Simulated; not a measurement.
NiI2:

```
I Ni
1.0
     1.94600    1.12352    6.54467
    -1.94600    1.12352    6.54467
     0.00000   -2.24705    6.54467
I Ni
2 1
Direct
  0.75000 0.75000 0.75000
  0.25000 0.25000 0.25000
  0.00000 0.00000 0.00000
```

Base run:

```yaml
Program: an electronic-structure code
Functional: PBE
Potentials_or_basis: built-in PAW
Cutoff: "420 eV (not typed: the program's choice for these potentials)"
k_mesh: 7 × 7 × 7
Occupations: fermi-dirac, width 0.05 eV
Spin: collinear spin, ferromagnetic start
Starting_moments: "[0.0, 0.0, 1.5] μB"
Fixed_moment: 1.5 μB
```

Its results: pressure -1.1 GPa; site moments I +0.14; Ni +1.08 μB; largest force 0.780 eV/Å.

**Question.** The run is repeated on the same cell with these changes: fixed moment from 1.5 μB to 0.5 μB; moments at the start from [0.0, 0.0, 1.5] to [0.0, 0.0, 0.5]. What comes out?

**Answer.** Pressure -2.3 GPa; site moments I +0.03; Ni +0.42 μB; largest force 0.832 eV/Å.

Caveats: the total moment is fixed, so each spin has its own Fermi level; the thresholds are loose for stress.

Of two timed runs behind this (PBE single point; inputs of 3 atoms), the shorter needed 8.9 s of wall time and the longer 11 s, on 2 threads of Arm Neoverse V2. The hosts were shared, so the times are rough. The program was a development build.
